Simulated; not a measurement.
Molecular dynamics on a 2×2×2 supercell (32 atoms) of Li3Sb (Fm-3m), relaxed with r2SCAN. Forces come from PBEsol in a PAW code: constant energy and volume (NVE), velocities drawn at 200 K, steps of 1 fs. Classical nuclei, no spin polarisation; a few dozen steps show the first response, not equilibrium.

```yaml
crystal:
  lattice:
    - [0.0, 6.542926678, 6.542926678]
    - [6.542926678, 0.0, 6.542926678]
    - [6.542926678, 6.542926678, 0.0]
  atoms:
    - { symbol: Li, position: [0.125, 0.125, 0.125] }
    - { symbol: Li, position: [0.375, 0.375, 0.375] }
    - { symbol: Li, position: [0.25, 0.25, 0.25] }
    - { symbol: Sb, position: [0.0, 0.0, 0.0] }
    - { symbol: Li, position: [0.125, 0.125, 0.625] }
    - { symbol: Li, position: [0.375, 0.375, 0.875] }
    - { symbol: Li, position: [0.25, 0.25, 0.75] }
    - { symbol: Sb, position: [0.0, 0.0, 0.5] }
    - { symbol: Li, position: [0.125, 0.625, 0.125] }
    - { symbol: Li, position: [0.375, 0.875, 0.375] }
    - { symbol: Li, position: [0.25, 0.75, 0.25] }
    - { symbol: Sb, position: [0.0, 0.5, 0.0] }
    - { symbol: Li, position: [0.125, 0.625, 0.625] }
    - { symbol: Li, position: [0.375, 0.875, 0.875] }
    - { symbol: Li, position: [0.25, 0.75, 0.75] }
    - { symbol: Sb, position: [0.0, 0.5, 0.5] }
    - { symbol: Li, position: [0.625, 0.125, 0.125] }
    - { symbol: Li, position: [0.875, 0.375, 0.375] }
    - { symbol: Li, position: [0.75, 0.25, 0.25] }
    - { symbol: Sb, position: [0.5, 0.0, 0.0] }
    - { symbol: Li, position: [0.625, 0.125, 0.625] }
    - { symbol: Li, position: [0.875, 0.375, 0.875] }
    - { symbol: Li, position: [0.75, 0.25, 0.75] }
    - { symbol: Sb, position: [0.5, 0.0, 0.5] }
    - { symbol: Li, position: [0.625, 0.625, 0.125] }
    - { symbol: Li, position: [0.875, 0.875, 0.375] }
    - { symbol: Li, position: [0.75, 0.75, 0.25] }
    - { symbol: Sb, position: [0.5, 0.5, 0.0] }
    - { symbol: Li, position: [0.625, 0.625, 0.625] }
    - { symbol: Li, position: [0.875, 0.875, 0.875] }
    - { symbol: Li, position: [0.75, 0.75, 0.75] }
    - { symbol: Sb, position: [0.5, 0.5, 0.5] }
kpoints:
  mp_grid: { grid: [2, 2, 2] }
hamiltonian:
  xc: pbesol
scf:
  occupations: { method: fermi_dirac, width: 0.02 }
md:
  ensemble: nve
  temperature: 200
  timestep: 1.0
  n_steps: 30
  initial_velocities: maxwell_boltzmann
  seed: 3539
```

Run as `dft run input.yaml --threads 4 --pin off --max-ram 3686MiB --backend cpu --events-out ev --progress --plain --runs-dir out`. Wall time 3.5 min on 4 threads of Arm Neoverse V1, on a shared host, load about 1.0 per core; peak host memory 2.3 GiB.

```tsv
step	t (fs)	T (K)	free energy F from step 0 (meV/atom)	kinetic energy (meV/atom)	largest force (eV/Å)
0	0	200	0.0	25.0	0.00
1	1	199	0.1	25.0	0.04
2	2	198	0.3	24.8	0.08
3	3	195	0.6	24.4	0.12
4	4	191	1.1	23.9	0.17
5	5	186	1.7	23.3	0.21
6	6	181	2.4	22.6	0.25
7	7	174	3.3	21.8	0.28
8	8	167	4.2	20.9	0.32
9	9	159	5.2	19.9	0.36
10	10	150	6.2	18.8	0.39
11	11	141	7.3	17.7	0.43
12	12	132	8.5	16.6	0.46
13	13	123	9.6	15.4	0.49
14	14	114	10.8	14.3	0.52
15	15	105	11.9	13.2	0.54
16	16	97	13.0	12.1	0.56
17	17	88	14.0	11.1	0.58
18	18	81	14.9	10.1	0.60
19	19	74	15.8	9.3	0.62
20	20	68	16.6	8.5	0.63
21	21	63	17.2	7.8	0.64
22	22	58	17.7	7.3	0.64
23	23	55	18.2	6.9	0.64
24	24	53	18.4	6.6	0.64
25	25	52	18.6	6.5	0.65
26	26	52	18.6	6.5	0.65
27	27	53	18.5	6.6	0.64
28	28	54	18.3	6.8	0.64
29	29	57	17.9	7.2	0.63
30	30	61	17.5	7.6	0.62
```

The temperature starts at 200 K, is lowest at step 26 (52 K, 26 fs) and ends at 61 K. The atoms start on their lattice sites with kinetic energy alone, so much of it first passes into potential energy. The conserved energy stays within 0.02 meV an atom. By the last step the atoms have moved 0.14 Å in the root mean square, the drift of the whole cell taken out, 0.28 Å at most.

Positions (Å) and forces (eV/Å) at step 30:
```
Li   1.615   1.575   1.614     0.064   0.188  -0.032
Li   4.749   4.857   4.900     0.337   0.152  -0.107
Li   3.146   3.226   3.327     0.002   0.094  -0.094
Sb  -0.017  -0.017  -0.006    -0.247   0.095   0.137
Li   5.166   4.801   1.694    -0.557   0.229  -0.141
Li   8.159   8.208   4.945     0.144  -0.217  -0.078
Li   6.590   6.750   3.279    -0.049  -0.277   0.029
Sb   3.320   3.262  -0.034    -0.004  -0.094   0.203
Li   4.860   1.716   4.878     0.017  -0.192   0.111
Li   8.265   4.930   8.159    -0.227  -0.085   0.124
Li   6.675   3.235   6.439    -0.125   0.011   0.079
Sb   3.261   0.049   3.257    -0.057  -0.178   0.006
Li   8.252   4.807   4.943    -0.170   0.347  -0.193
Li  11.265   8.211   8.142     0.458  -0.079   0.090
Li   9.798   6.463   6.605     0.137   0.020  -0.090
Sb   6.552   3.277   3.322     0.266  -0.323   0.161
Li   1.503   5.030   4.877     0.373  -0.242  -0.002
Li   4.883   8.258   8.240     0.150  -0.082  -0.061
Li   3.382   6.588   6.626     0.000  -0.173   0.128
Sb  -0.037   3.278   3.277     0.224  -0.210   0.027
Li   4.971   8.060   4.979    -0.211   0.274  -0.207
Li   8.126  11.352   8.103     0.133   0.249   0.217
Li   6.679   9.715   6.421    -0.287   0.155  -0.032
Sb   3.272   6.589   3.250    -0.079  -0.193   0.011
Li   5.016   4.843   8.184    -0.205   0.147   0.011
Li   8.234   7.979  11.625     0.082   0.422  -0.383
Li   6.554   6.660   9.922    -0.036   0.064  -0.229
Sb   3.289   3.260   6.563    -0.351   0.189  -0.252
Li   8.129   8.223   8.030     0.061  -0.170   0.446
Li  11.434  11.469  11.395     0.040   0.006   0.114
Li   9.813   9.819   9.891    -0.050  -0.164  -0.013
Sb   6.519   6.489   6.531     0.164   0.037   0.022
```
